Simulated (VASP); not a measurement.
# HfS2 (P-3m1) in VASP: further runs, part 2 of 2

VASP 6.6.1. Earlier steps stand in the parts before.

## (3) Relaxation of cell and atoms, optPBE-vdW

INCAR reads:

```
  PREC = Accurate
  ENCUT = 600
  EDIFF = 1E-6
  ISMEAR = -1
  SIGMA = 0.05
  LREAL = False
  LASPH = True
  NELM = 80
  ALGO = Normal
  ISIF = 3
  LWAVE = False
  LCHARG = False
  GGA = OR
  LUSE_VDW = True
  AGGAC = 0.0
  IBRION = 2
  NSW = 60
  EDIFFG = -0.005
```

KPOINTS reads:

```
Automatic mesh
0
Gamma
  8 8 5
```

POSCAR reads:

```
HfS2
1.0
    3.6396641800      0.0000000000      0.0000000000
   -1.8198320900      3.1520416411      0.0000000000
    0.0000000000      0.0000000000      6.0555624700
Hf S
1 2
Direct
    0.0000000000      0.0000000000      0.0000000000
    0.3333333333      0.6666666667      0.2360479500
    0.6666666667      0.3333333333      0.7639520500
```

Potentials or basis: VASP PAW PBE potentials, release 64 (Hf_pv, S).

Launch:

```sh
$ cat potpaw_PBE.64/Hf_pv/POTCAR potpaw_PBE.64/S/POTCAR > POTCAR
$ mpirun -np 1 vasp_std > vasp.out
```

Results (log left out):

- Free energy: -17.0846 eV
- Relaxed volume: 23.16 Å³/atom
- Relaxed cell: a = 3.655 Å, b = 3.655 Å, c = 6.006 Å, α = 90.00°, β = 90.00°, γ = 120.00°
- Space group after relaxing (to 0.05 Å): P-3m1 (No. 164)
- Energy gained by relaxing: 4.0 meV/atom
- Ionic steps: 15
- Pressure after relaxing: 0.0 GPa
- Band gap on the k mesh: 1.19 eV, indirect (least direct gap 1.93 eV)

Step by step:
```
step  energy change (eV)  largest force (eV/Å)  pressure (GPa)  volume (Å³)
   1              0.0000                0.3638            2.02        69.47
   2              0.0085                0.3391           -2.76        72.45
   3             -0.0104                0.0539           -0.12        70.72
   4             -0.0104                0.0599           -0.08        70.69
   5             -0.0107                0.0466           -0.08        70.57
   6             -0.0110                0.0073            0.02        70.22
   7             -0.0112                0.0021           -0.02        70.14
   8             -0.0116                0.0285           -0.13        69.91
   9             -0.0114                0.0832           -0.34        69.43
  10             -0.0117                0.0444           -0.20        69.76
  11             -0.0119                0.0060            0.05        69.51
  12             -0.0119                0.0018            0.07        69.48
  13             -0.0119                0.0001            0.07        69.47
  14             -0.0120                0.0000            0.05        69.48
  15             -0.0120                0.0004            0.01        69.49
```

Final structure:
```cif
data_structure
_symmetry_space_group_name_H-M 'P 1'
_symmetry_Int_Tables_number 1
_cell_length_a 3.6551
_cell_length_b 3.6551
_cell_length_c 6.0063
_cell_angle_alpha 90.000
_cell_angle_beta 90.000
_cell_angle_gamma 120.000
_cell_volume 69.49
loop_
_atom_site_label
_atom_site_type_symbol
_atom_site_fract_x
_atom_site_fract_y
_atom_site_fract_z
_atom_site_occupancy
Hf1 Hf 0.00000 0.00000 0.00000 1
S1 S 0.33333 0.66667 0.24155 1
S2 S 0.66667 0.33333 0.75845 1
```

Levels at points of the mesh, in eV from the valence-band top:
| k point | band 9 | band 10 | band 11 | band 12 | band 13 | band 14 |
| --- | --- | --- | --- | --- | --- | --- |
| (0.00, 0.00, 0.00) | -0.06 | -0.06 | -0.02 | 2.02 | 2.02 | 2.62 |
| (0.50, 0.00, 0.00) | -2.36 | -1.80 | -1.24 | 1.31 | 3.96 | 4.01 |

Caveat: the PAW data sets were made with another functional, which shifts forces and pressure a little; spin-orbit coupling is left out, which moves the levels of the heavy elements; an odd mesh through Γ misses points on the zone boundary, where band edges often lie.

## (4) Relaxation of cell and atoms, BEEF-vdW

INCAR reads:

```
  PREC = Accurate
  ENCUT = 600
  EDIFF = 1E-6
  ISMEAR = -1
  SIGMA = 0.05
  LREAL = F
  LASPH = T
  NELM = 80
  ALGO = Normal
  ISIF = 3
  LWAVE = F
  LCHARG = F
  GGA = BF
  LUSE_VDW = T
  ZAB_VDW = -1.8867
  IBRION = 2
  NSW = 40
  EDIFFG = -0.005
```

KPOINTS reads:

```
regular mesh
0
Gamma
  8 8 5
```

POSCAR is that of step 3.

Launch:

```sh
$ cat potpaw_PBE.64/Hf_pv/POTCAR potpaw_PBE.64/S/POTCAR > POTCAR
$ mpirun -np 1 vasp_std > vasp.out
```

Results (log left out):

```yaml
Free_energy: -17.4480 eV
Relaxed_volume: 24.16 Å³/atom
Relaxed_cell: a = 3.652 Å, b = 3.652 Å, c = 6.277 Å, α = 90.00°, β = 90.00°, γ = 120.00°
Space_group_after_relaxing_to_0.05_Å: P-3m1 (No. 164)
Energy_gained_by_relaxing: 3.7 meV/atom
Ionic_steps: 18
Pressure_after_relaxing: 0.0 GPa
Band_gap_on_the_k_mesh: 1.36 eV, indirect (least direct gap 2.07 eV)
```

Step by step:
| step | energy change (eV) | largest force (eV/Å) | pressure (GPa) | volume (Å³) |
| --- | --- | --- | --- | --- |
| 1 | 0.0000 | 0.1818 | 1.66 | 69.47 |
| 2 | 0.0040 | 0.3465 | -1.94 | 71.91 |
| 3 | -0.0062 | 0.0545 | 0.00 | 70.52 |
| 4 | -0.0062 | 0.0504 | 0.05 | 70.50 |
| 5 | -0.0069 | 0.0570 | 0.07 | 70.59 |
| 6 | -0.0083 | 0.0751 | 0.13 | 70.87 |
| 7 | -0.0084 | 0.0831 | 0.16 | 70.98 |
| 8 | -0.0090 | 0.0777 | 0.11 | 71.19 |
| 9 | -0.0104 | 0.0622 | -0.07 | 71.82 |
| 10 | -0.0107 | 0.0293 | -0.39 | 73.09 |
| 11 | -0.0109 | 0.0416 | -0.25 | 72.56 |
| 12 | -0.0107 | 0.0744 | 0.41 | 72.42 |
| 13 | -0.0111 | 0.0040 | 0.01 | 72.50 |
| 14 | -0.0111 | 0.0035 | 0.01 | 72.50 |
| 15 | -0.0111 | 0.0189 | -0.12 | 72.53 |
| 16 | -0.0111 | 0.0024 | 0.00 | 72.50 |
| 17 | -0.0111 | 0.0004 | 0.01 | 72.50 |
| 18 | -0.0111 | 0.0020 | 0.02 | 72.49 |

Final structure:
```yaml
crystal:
  lattice:
    - [3.65180, 0.00000, 0.00000]
    - [-1.82590, 3.16255, 0.00000]
    - [0.00000, 0.00000, 6.27684]
  atoms:
    - { symbol: Hf, position: [0.00000, 0.00000, 0.00000] }
    - { symbol: S, position: [0.33333, 0.66667, 0.22991] }
    - { symbol: S, position: [0.66667, 0.33333, 0.77009] }
```

Levels at points of the mesh, in eV from the valence-band top:
```csv
k point,band 8,band 9,band 10,band 11,band 12,band 13,band 14,band 15
"(0.00, 0.00, 0.00)",-2.58,-0.15,0.00,0.00,2.15,2.15,2.79,5.61
"(0.50, 0.00, 0.00)",-2.31,-2.22,-1.54,-1.10,1.47,4.09,4.14,6.35
```

Caveat: the PAW data sets were made with another functional, which shifts forces and pressure a little; spin-orbit coupling is left out, which moves the levels of the heavy elements; an odd mesh through Γ misses points on the zone boundary, where band edges often lie.

## (5) Relaxation of cell and atoms, vdW-DF-cx

INCAR reads:

```
SYSTEM = HfS2
PREC = Accurate ; ENCUT = 600
EDIFF = 1E-6 ; ISMEAR = -1
SIGMA = 0.05 ; LREAL = .False.
LASPH = .True. ; NELM = 100
ALGO = Normal ; ISIF = 3
LWAVE = .False. ; LCHARG = .False.
GGA = CX ; LUSE_VDW = .True.
AGGAC = 0.0 ; IBRION = 2
NSW = 60 ; EDIFFG = -0.01
```

KPOINTS reads:

```
Automatic mesh
0
Gamma
  8 8 5
  0 0 0
```

POSCAR is that of step 4.

Launch:

```sh
$ cat potpaw_PBE.64/Hf_pv/POTCAR potpaw_PBE.64/S/POTCAR > POTCAR
$ mpirun -np 1 vasp_std > vasp.out
```

It converged, with:

```yaml
Free_energy: -17.9930 eV
Relaxed_volume: 21.73 Å³/atom
Relaxed_cell: a = 3.596 Å, b = 3.596 Å, c = 5.822 Å, α = 90.00°, β = 90.00°, γ = 120.00°
Space_group_after_relaxing_to_0.05_Å: P-3m1 (No. 164)
Energy_gained_by_relaxing: 7.8 meV/atom
Ionic_steps: 18
Pressure_after_relaxing: 0.0 GPa
Largest_force_after_relaxing: 0.003 eV/Å
Band_gap_on_the_k_mesh: 0.92 eV, indirect (least direct gap 1.79 eV)
```

Forces in eV/Å, atoms in the order of the input:
```
Hf   0.000  0.000  0.000
S    0.000  0.000  0.003
S    0.000  0.000 -0.003
```

The path:
| step | energy change (eV) | largest force (eV/Å) | pressure (GPa) | volume (Å³) |
| --- | --- | --- | --- | --- |
| 1 | 0.0000 | 0.1308 | -1.12 | 69.47 |
| 2 | -0.0061 | 0.3104 | 0.92 | 67.85 |
| 3 | -0.0067 | 0.2697 | 0.46 | 68.20 |
| 4 | -0.0116 | 0.0761 | -0.08 | 67.99 |
| 5 | -0.0116 | 0.0537 | -0.14 | 67.96 |
| 6 | -0.0134 | 0.0487 | -0.17 | 67.73 |
| 7 | -0.0180 | 0.0315 | -0.26 | 67.05 |
| 8 | -0.0227 | 0.0042 | -0.35 | 65.68 |
| 9 | -0.0178 | 0.2081 | 1.73 | 64.05 |
| 10 | -0.0231 | 0.0388 | 0.07 | 65.34 |
| 11 | -0.0232 | 0.0090 | 0.04 | 65.10 |
| 12 | -0.0233 | 0.0087 | 0.07 | 65.19 |
| 13 | -0.0233 | 0.0106 | 0.07 | 65.20 |
| 14 | -0.0231 | 0.0374 | -0.34 | 65.38 |
| 15 | -0.0233 | 0.0017 | -0.03 | 65.23 |
| 16 | -0.0233 | 0.0024 | -0.03 | 65.23 |
| 17 | -0.0233 | 0.0047 | -0.03 | 65.22 |
| 18 | -0.0233 | 0.0033 | -0.03 | 65.20 |

Final structure:
```
CELL_PARAMETERS angstrom
3.59606 0.00000 0.00000
-1.79803 3.11428 0.00000
0.00000 0.00000 5.82187
ATOMIC_POSITIONS crystal
Hf 0.00000 0.00000 0.00000
S 0.33333 0.66667 0.25005
S 0.66667 0.33333 0.74995
```

Levels at points of the mesh, in eV from the valence-band top:
```tsv
k point	band 9	band 10	band 11	band 12	band 13	band 14
(0.00, 0.00, 0.00)	-0.09	-0.09	0.00	1.91	1.91	2.44
(0.50, 0.00, 0.00)	-2.52	-2.14	-1.38	1.06	4.05	4.14
```

Caveat: the PAW data sets were made with another functional, which shifts forces and pressure a little; spin-orbit coupling is left out, which moves the levels of the heavy elements; an odd mesh through Γ misses points on the zone boundary, where band edges often lie.

## (6) Relaxation of cell and atoms, optB86b-vdW

INCAR reads:

```
SYSTEM = HfS2
AGGAC    = 0.0          
ALGO     = Normal         ! electronic algorithm
EDIFF    = 1E-6           ! SCF threshold, eV
EDIFFG   = -0.01          ! ionic threshold
ENCUT    = 600            ! plane-wave cutoff, eV
GGA      = MK             ! functional
IBRION   = 2              ! ionic algorithm
ISIF     = 3              ! what is computed and relaxed
ISMEAR   = -1             ! smearing method
LASPH    = .TRUE.         ! aspherical terms in the spheres
LCHARG   = .FALSE.        ! write CHGCAR
LREAL    = .FALSE.        ! projectors in reciprocal space
LUSE_VDW = .TRUE.       
LWAVE    = .FALSE.        ! write WAVECAR
NELM     = 100            ! most SCF steps
NSW      = 60             ! ionic steps
PARAM1   = 0.1234       
PARAM2   = 1.0          
PREC     = Accurate       ! precision mode
SIGMA    = 0.05           ! smearing width, eV
```

KPOINTS reads:

```
k-points
0
G
  8 8 5
  0 0 0
```

POSCAR is that of step 5.

Potentials or basis: VASP PAW PBE potentials, release 64 (Hf_pv, S).

Launch:

```sh
$ cat potpaw_PBE.64/Hf_pv/POTCAR potpaw_PBE.64/S/POTCAR > POTCAR
$ mpirun -np 1 vasp_std > vasp.out
```

Results (log left out):

```
Free energy                            : -17.8180 eV
Relaxed volume                         : 22.02 Å³/atom
Relaxed cell                           : a = 3.614 Å, b = 3.614 Å, c = 5.839 Å, α = 90.00°, β = 90.00°, γ = 120.00°
Space group after relaxing (to 0.05 Å) : P-3m1 (No. 164)
Energy gained by relaxing              : 5.5 meV/atom
Ionic steps                            : 13
Pressure after relaxing                : 0.0 GPa
Largest force after relaxing           : 0.005 eV/Å
Band gap on the k mesh                 : 0.97 eV, indirect (least direct gap 1.82 eV)
```

Forces in eV/Å, atoms in the order of the input:
```
Hf   0.000  0.000  0.000
S    0.000  0.000  0.005
S    0.000  0.000 -0.005
```

Stress tensor (GPa, compression positive):
```
-0.02  0.00  0.00
 0.00 -0.02  0.00
 0.00  0.00  0.07
```

Step by step:
```csv
step,energy change (eV),largest force (eV/Å),pressure (GPa),volume (Å³)
1,0.0000,0.2105,-0.29,69.47
2,-0.0049,0.1355,-0.22,69.05
3,-0.0068,0.0526,-0.15,68.61
4,-0.0090,0.0683,0.01,68.19
5,-0.0135,0.1147,0.53,66.93
6,-0.0091,0.2008,1.84,64.44
7,-0.0141,0.1517,0.90,66.24
8,-0.0149,0.1251,0.75,66.21
9,-0.0164,0.0487,0.28,66.12
10,-0.0150,0.1036,-0.61,65.92
11,-0.0166,0.0115,0.05,66.07
12,-0.0166,0.0082,0.03,66.07
13,-0.0166,0.0053,0.01,66.06
```

Final structure:
```
Hf S
1.0
     3.61441    0.00000    0.00000
    -1.80721    3.13017    0.00000
     0.00000    0.00000    5.83908
Hf S
1 2
Cartesian
  0.0000 0.0000 0.0000
  0.0000 2.0868 1.4529
  1.8072 1.0434 4.3862
```

Levels at points of the mesh, in eV from the valence-band top:
```
           k point  band 7  band 8  band 9  band 10  band 11  band 12  band 13  band 14  band 15
(0.00, 0.00, 0.00)   -2.80   -2.80   -0.11    -0.11     0.00     1.91     1.91     2.47     5.28
(0.50, 0.00, 0.00)   -2.90   -2.61   -2.51    -2.09    -1.38     1.10     3.98     4.05     6.15
```

Caveat: the PAW data sets were made with another functional, which shifts forces and pressure a little; spin-orbit coupling is left out, which moves the levels of the heavy elements; an odd mesh through Γ misses points on the zone boundary, where band edges often lie.

## (7) Summary

| level | gap on the mesh (eV) | pressure (GPa) | relaxed volume (Å³/atom) |
| --- | --- | --- | --- |
| optB88-vdW | 1.05 | 0.0 | 22.46 |
| optPBE-vdW | 1.19 | 0.0 | 23.16 |
| BEEF-vdW | 1.36 | 0.0 | 24.16 |
| vdW-DF-cx | 0.92 | 0.0 | 21.73 |
| optB86b-vdW | 0.97 | 0.0 | 22.02 |

Alike in all rows: task relaxation of cell and atoms; potentials or basis VASP PAW PBE potentials, release 64 (Hf_pv, S); no spin polarisation; cell relaxed; k mesh 8 × 8 × 5; cutoff (eV) 600; smearing fermi-dirac 0.05 eV.

Caveats: the PAW data sets were made with another functional, which shifts forces and pressure a little; spin-orbit coupling is left out, which moves the levels of the heavy elements; an odd mesh through Γ misses points on the zone boundary, where band edges often lie.

Absolute energies hang on the potentials; compare differences alone.
